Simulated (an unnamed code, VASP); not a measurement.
Given: the input of a run of VASP 6.6.1 on Nb2N.

INCAR

```
SYSTEM = Nb2N
PREC     = Accurate       ! precision mode
ENCUT    = 600            ! plane-wave cutoff, eV
EDIFF    = 1E-6           ! SCF threshold, eV
ISMEAR   = -1             ! smearing method
SIGMA    = 0.05           ! smearing width, eV
LREAL    = .False.        ! projectors in reciprocal space
LASPH    = .True.         ! aspherical terms in the spheres
NELM     = 80             ! most SCF steps
ALGO     = Fast           ! electronic algorithm
ISIF     = 3              ! what is computed and relaxed
LWAVE    = .False.        ! write WAVECAR
LCHARG   = .False.        ! write CHGCAR
GGA      = PS             ! functional
IBRION   = 2              ! ionic algorithm
NSW      = 40             ! ionic steps
EDIFFG   = -0.02          ! ionic threshold
PSTRESS  = 0
```

The input KPOINTS:

```
regular mesh
0
Gamma
  10 10 6
  0 0 0
```

POSCAR

```
Nb2N
1.0
    3.1574200603      0.0000000000      0.0000000000
   -1.5787100301      2.7344059826      0.0000000000
    0.0000000000      0.0000000000      4.8566930000
Nb N
2 1
Direct
    0.3333333333      0.6666666667      0.7475800000
    0.6666666667      0.3333333333      0.2524200000
    0.0000000000      0.0000000000      0.5000000000
```

Potentials or basis: VASP PAW PBE potentials, release 64 (Nb_sv, N).

Launch:

```bash
$ cat potpaw_PBE.64/Nb_sv/POTCAR potpaw_PBE.64/N/POTCAR > POTCAR
$ mpirun -np 1 vasp_std > vasp.out
```

**Question.** Set up the same calculation for the unnamed code. Potentials there: unnamed-code PAW.

**Answer.** As run (the cutoff follows the program's own potentials):

The input input.yaml:

```yaml
crystal:
  lattice:
    - [3.1574200603, 0.0, 0.0]
    - [-1.5787100301, 2.7344059826, 0.0]
    - [0.0, 0.0, 4.856693]
  atoms:
    - { symbol: Nb, position: [0.3333333333, 0.6666666667, 0.74758] }
    - { symbol: Nb, position: [0.6666666667, 0.3333333333, 0.25242] }
    - { symbol: "N", position: [0.0, 0.0, 0.5] }
hamiltonian:
  xc: pbesol
  pseudopotentials: { kind: paw }
kpoints:
  mp_grid: { grid: [10, 10, 6] }
scf:
  occupations: { method: fermi_dirac, width: 0.05 }
output:
  forces: true
  stress: true
  eigenvalues: true
relax:
  f_tol: 0.01
  max_steps: 40
  cell: { stress_tol: 0.05 }
```

Potentials or basis: unnamed-code PAW.

Command:

```console
$ dft run input.yaml --threads 2 --pin off --max-ram 5632MiB --backend cpu --events-out ev --progress --plain --runs-dir out
```

Both were run:

|  | VASP | unnamed code | unnamed code less VASP |
| --- | --- | --- | --- |
| gap on the k mesh at the Fermi level, each at its own relaxed structure (eV) | none | none | - |
| relaxed volume (Å³/atom) | 13.42 | 13.44 | +0.020 |
| relaxed cell length with the largest relative difference (Å) | 3.113 | 3.115 | +0.0017 |
| energy change over the relaxation (meV/atom) | -21 | -19 | +1.7 |

A gap of «none» marks a metal or a gap that the smearing closes.

Caveats: the PAW data sets were made with another functional, which shifts forces and pressure a little (VASP); the plane-wave basis is chosen anew once the cell has moved, so the energies of steps on either side of that aren't comparable (unnamed code); the PAW data sets come from PBE, with cores solved anew for the run's functional, which leaves a small shift of forces and pressure (unnamed code).

How long it took:

- unnamed code: 14 s of wall time on 2 threads of an Arm Neoverse V2, started by `dft run input.yaml --threads 2 --pin off --max-ram 5632MiB --backend cpu --events-out ev --progress --plain --runs-dir out`.

Each time is that of a single run on a shared host, so it is rough. The unnamed code's time covers its whole relaxation, of 9 steps. The unnamed code was a development build.
